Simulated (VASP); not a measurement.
# CdTe (P6_3mc) in VASP: further runs

The runs below take CdTe through single point, with r2SCAN.

Everything below comes from runs of VASP 6.6.1. Logs are shortened: lines on timing, memory, paths and dates and some standing lists are left out, and cuts for length are marked.

## (1) The structure

Symmetry: P6_3mc, No. 186, hexagonal system. The conventional cell has a = 4.633 Å, b = 4.633 Å, c = 7.602 Å, α = 90.00°, β = 90.00°, γ = 120.00°. Te (site symmetry 3m) has 4 Cd at 2.84 to 2.85 Å as nearest neighbours. Cd (site symmetry 3m) is surrounded by 4 Te at 2.84 to 2.85 Å.

Measurements of this composition are mostly on another form, of space group No. 216.

## (2) Single point, r2SCAN

File INCAR:

```
PREC = Accurate
ENCUT = 300
EDIFF = 1E-6
ISMEAR = 0
SIGMA = 0.05
LREAL = F
LASPH = T
NELM = 100
ALGO = Normal
ISIF = 2
LWAVE = F
LCHARG = F
METAGGA = R2SCAN
LMIXTAU = T
NBANDS = 26
ADDGRID = F
```

File KPOINTS:

```
regular mesh
0
Gamma
  3 3 2
```

File POSCAR:

```
CdTe
1.0
    4.6332671542      0.0000000000      0.0000000000
   -2.3166335771      4.0125270580      0.0000000000
    0.0000000000      0.0000000000      7.6024321800
Te Cd
2 2
Direct
    0.6666666667      0.3333333333      0.8746354400
    0.3333333333      0.6666666667      0.3746354400
    0.6666666667      0.3333333333      0.5003645600
    0.3333333333      0.6666666667      0.0003645600
```

Potentials or basis: VASP PAW PBE potentials, release 64 (Te, Cd).

Started as:

```console
> cat potpaw_PBE.64/Te/POTCAR potpaw_PBE.64/Cd/POTCAR > POTCAR
> mpirun -np 1 vasp_std > vasp.out
```

OUTCAR:

```text
PREC = Accurate
   ENCUT = 300
   EDIFF = 1E-6
   ISMEAR = 0
   LREAL = F
   LASPH = T
   NELM = 100
   ISIF = 2
   METAGGA = R2SCAN

 Found      6 irreducible k-points:

 Following reciprocal coordinates:
            Coordinates               Weight
  0.000000  0.000000  0.000000      1.000000
  0.333333  0.000000  0.000000      6.000000
  0.333333  0.333333  0.000000      2.000000
  0.000000  0.000000  0.500000      1.000000
  0.333333  0.000000  0.500000      6.000000
  0.333333  0.333333  0.500000      2.000000
   k-points           NKPTS =      6   k-points in BZ     NKDIM =      6   number of bands    NBANDS=     26
   number of dos      NEDOS =    301   number of ions     NIONS =      4
   total plane-waves  NPLWV =  37632
   dimension x,y,z NGX =    28 NGY =   28 NGZ =   48
   dimension x,y,z NGXF=    56 NGYF=   56 NGZF=   96
   ions per type =               2   2
   NGX,Y,Z   is equivalent  to a cutoff of  10.05, 10.05, 10.50 a.u.
   NGXF,Y,Z  is equivalent  to a cutoff of  20.09, 20.09, 20.99 a.u.
 SYSTEM =  unknown system
   PREC   = accura    normal or accurate (medium, high low for compatibility)
   ISTART =      0    job   : 0-new  1-cont  2-samecut
   ICHARG =      2    charge: 1-file 2-atom 10-const
   ISPIN  =      1    spin polarized calculation?
   LNONCOLLINEAR =      F non collinear calculations
   LSORBIT =      F    spin-orbit coupling
   LASPH  =      T    aspherical Exc in radial PAW
   ENCUT  =  300.0 eV  22.05 Ry    4.70 a.u.   6.54  6.54 10.74*2*pi/ulx,y,z
   NELM   =    100;   NELMIN=  2; NELMDL= -5     # of ELM steps
   EDIFF  = 0.1E-05   stopping-criterion for ELM
   LREAL  =      F    real-space projection
   EDIFFG = 0.1E-04   stopping-criterion for IOM
   NSW    =      0    number of steps for IOM
   IBRION =     -1    ionic relax: 0-MD 1-quasi-New 2-CG
   NFREE  =      0    steps in history (QN), initial steepest desc. (CG)
   ISIF   =      2    stress and relaxation
   ISYM   =      2    0-nonsym 1-usesym 2-fastsym
   POTIM  = 0.5000    time-step for ionic-motion
   TEBEG  =    0.0;   TEEND  =   0.0 temperature during run
   PSTRESS=    0.0 pullay stress
   NELECT =      36.0000    total number of electrons
   NUPDOWN=      -1.0000    fix difference up-down
   EMIN   =  10.00;   EMAX   =-10.00  energy-range for DOS
   EFERMI =   0.00;   METHOD = LEGACY
   ISMEAR =     0;   SIGMA  =   0.05  broadening in eV -4-tet -1-fermi 0-gaus
   EFERMI_NEDOS =   21; number of points for ismear=-14 and -15
   IALGO  =     38    algorithm
   IMIX   =      4    mixing-type and parameters
     AMIX     =   0.40;   BMIX     =  1.00
     AMIX_MAG =   1.60;   BMIX_MAG =  1.00
  volume/ion in A,a.u.               =      35.33       238.45
  Fermi-wavevector in a.u.,A,eV,Ry     =   1.037743  1.961049 14.652250  1.076910
  Thomas-Fermi vector in A             =   2.172195
   LORBIT       =      0    0 simple, 1 ext, 2 COOP (PROOUT), +10 PAW based schemes
   METAGGA = R2SCAN    functional components
   LHFCALC =     F    Hartree Fock is set to
   AEXX    =    0.0000 exact exchange contribution
   IVDW    =     0    specifies the selected vdW correction
   LEPSILON=     F    determine dielectric tensor
   LRPA    =     F    only Hartree local field effects (RPA)
 non-spin polarized calculation
 Gauss-broadening in eV      SIGMA  =   0.05
  energy-cutoff  :      300.00
  volume of cell :      141.34
 maximum number of plane-waves:      1689
 NGX is ok and might be reduce to    28
   NGX = 13   NGY = 13   NGZ = 21

 number of electron      36.0000004 magnetization

 Free energy of the ion-electron system (eV)
  ---------------------------------------------------
  ext. energy  EPLUGINS =         0.00000000
  ---------------------------------------------------
  free energy    TOTEN  =       -93.05141875 eV

  energy without entropy =      -93.05141875  energy(sigma->0) =      -93.05141875

 E-fermi :   2.0704     XC(G=0):  -8.9097

 val. band max:        1.8215846904   @ k =   0.0000   0.0000   0.0000
 cond. band min:       2.9938310675   @ k =   0.0000   0.0000   0.0000
 fundamental gap:      1.1722463772
 Fermi energy:         2.0703674204

 k-point     1 :       0.0000    0.0000    0.0000
  band No.  band energies     occupation
      1      -9.5054      2.00000
      2      -9.1288      2.00000
      3      -6.6591      2.00000
      4      -6.6494      2.00000
      5      -6.6493      2.00000
      6      -6.6030      2.00000
[... 18 lines left out ...]
     25       7.9518      0.00000
     26       9.4693      0.00000

 k-point     2 :       0.3333    0.0000    0.0000
  band No.  band energies     occupation
      1      -9.2368      2.00000
      2      -9.0320      2.00000
      3      -6.6115      2.00000
      4      -6.6035      2.00000
      5      -6.5348      2.00000
      6      -6.5327      2.00000
[... 18 lines left out ...]
     25       9.0226      0.00000
     26       9.5766      0.00000

 k-point     3 :       0.3333    0.3333    0.0000
  band No.  band energies     occupation
      1      -9.0464      2.00000
      2      -9.0464      2.00000
      3      -6.6051      2.00000
      4      -6.5415      2.00000
      5      -6.5414      2.00000
      6      -6.5085      2.00000
[... 18 lines left out ...]
     25       8.8252      0.00000
     26       8.8252      0.00000

 k-point     4 :       0.0000    0.0000    0.5000
  band No.  band energies     occupation
      1      -9.3118      2.00000
      2      -9.3118      2.00000
      3      -6.6284      2.00000
      4      -6.6284      2.00000
      5      -6.6284      2.00000
      6      -6.6284      2.00000
[... 18 lines left out ...]
     25       7.4301      0.00000
     26       7.4301      0.00000

 k-point     5 :       0.3333    0.0000    0.5000
  band No.  band energies     occupation
      1      -9.1259      2.00000
      2      -9.1259      2.00000
      3      -6.5797      2.00000
      4      -6.5797      2.00000
      5      -6.5688      2.00000
      6      -6.5688      2.00000
[... 18 lines left out ...]
     25       8.7929      0.00000
     26       8.7929      0.00000

 k-point     6 :       0.3333    0.3333    0.5000
  band No.  band energies     occupation
      1      -9.0379      2.00000
      2      -9.0379      2.00000
      3      -6.5581      2.00000
      4      -6.5581      2.00000
      5      -6.5517      2.00000
      6      -6.5517      2.00000
[... 18 lines left out ...]
     25       9.6949      0.00000
     26       9.6949      0.00000

------------------------ aborting loop because EDIFF is reached ----------------------------------------

  FORCE on cell =-STRESS in cart. coord.  units (eV):
  Direction    XX          YY          ZZ          XY          YZ          ZX
  --------------------------------------------------------------------------------------
  -------------------------------------------------------------------------------------
  Total        0.6014549      0.6014549     -0.2654887      0.0000000     -0.0000000      0.0000000
  in kB        6.8179806      6.8179806     -3.0095305      0.0000000     -0.0000000      0.0000000
  external PRESSURE =       3.5421436 kB  Pullay stress =       0.0000000 kB

 VOLUME and BASIS-vectors are now :
 -----------------------------------------------------------------------------
  energy-cutoff  :      300.00
  volume of cell :      141.34
      direct lattice vectors                 reciprocal lattice vectors
     4.633267154  0.000000000  0.000000000     0.215830421  0.124609752  0.000000000
    -2.316633577  4.012527058  0.000000000     0.000000000  0.249219503  0.000000000
     0.000000000  0.000000000  7.602432180     0.000000000  0.000000000  0.131536852

 POSITION                                       TOTAL-FORCE (eV/Angst)
 -----------------------------------------------------------------------------------
      2.31663      1.33751      6.64936        -0.000000     -0.000000     -0.059592
     -0.00000      2.67502      2.84814        -0.000000     -0.000000     -0.059592
      2.31663      1.33751      3.80399        -0.000000      0.000000      0.059592
     -0.00000      2.67502      0.00277         0.000000     -0.000000      0.059592
 -----------------------------------------------------------------------------------
    total drift:                                0.000000      0.000001      0.004439

  FREE ENERGIE OF THE ION-ELECTRON SYSTEM (eV)
  ---------------------------------------------------
  free  energy   TOTEN  =       -93.0514187496 eV

  energy  without entropy=      -93.0514187496  energy(sigma->0) =      -93.05141875
```

It took 73 s on 1 thread of Intel Xeon 6975P-C (Granite Rapids), shared host; peak memory 0.19 GiB.

These settings aren't checked as converged: the numbers below hold their error.

What came out:

- Free energy: -93.0514 eV
- Largest force: 0.060 eV/Å
- Band gap on the k mesh: 1.17 eV, direct

Caveat: the k mesh is coarse (spacing up to 0.52 Å⁻¹), so the values aren't converged; the cutoff is under 1.25 times the usual one of these potentials, so pressure, stress and relaxed cells hold a basis-set (Pulay) error; the PAW data sets were made with another functional, which shifts forces and pressure a little; spin-orbit coupling is left out, which moves the levels of the heavy elements.

## (3) Single point, r2SCAN

INCAR is that of step 2.

KPOINTS is that of step 2.

File POSCAR:

```
CdTe
1.0
    4.6332671542      0.0000000000      0.0000000000
   -2.3166335771      4.0125270580      0.0000000000
    0.0000000000      0.0000000000      7.6024321800
Te Cd
2 2
Direct
    0.6312480000      0.3140710000      0.8723160000
    0.3231920000      0.6621250000      0.3836760000
    0.6530250000      0.3292040000      0.5078560000
    0.3374040000      0.6721380000      0.0060030000
```

Potentials or basis: VASP PAW PBE potentials, release 64 (Te, Cd).

Started as:

```console
> cat potpaw_PBE.64/Te/POTCAR potpaw_PBE.64/Cd/POTCAR > POTCAR
> mpirun -np 1 vasp_std > vasp.out
```

Run time: 86 s. Hardware: 1 thread of Intel Xeon 6975P-C (Granite Rapids), shared host; peak memory 0.18 GiB.

The run converged, but some of its settings lie outside the range that counts as converged, so its numbers aren't taken as properties of the crystal.

What came out:

| Item | Value |
| --- | --- |
| Free energy | -92.9917 eV |
| Largest force | 0.626 eV/Å |
| Band gap on the k mesh | 1.12 eV, direct |

Caveat: the k mesh is coarse (spacing up to 0.52 Å⁻¹), so the values aren't converged; the cutoff is under 1.25 times the usual one of these potentials, so pressure, stress and relaxed cells hold a basis-set (Pulay) error; the PAW data sets were made with another functional, which shifts forces and pressure a little; spin-orbit coupling is left out, which moves the levels of the heavy elements.

## (4) For comparison

An earlier run on the cell as given: functional PBE; potentials or basis VASP PAW PBE potentials, release 64 (Te, Cd); cutoff 520 eV; k mesh 7 × 7 × 4; occupations fermi-dirac, width 0.05 eV; no spin polarisation.

* Pressure: 1.1 GPa
* Band gap on the k mesh: 0.69 eV, direct
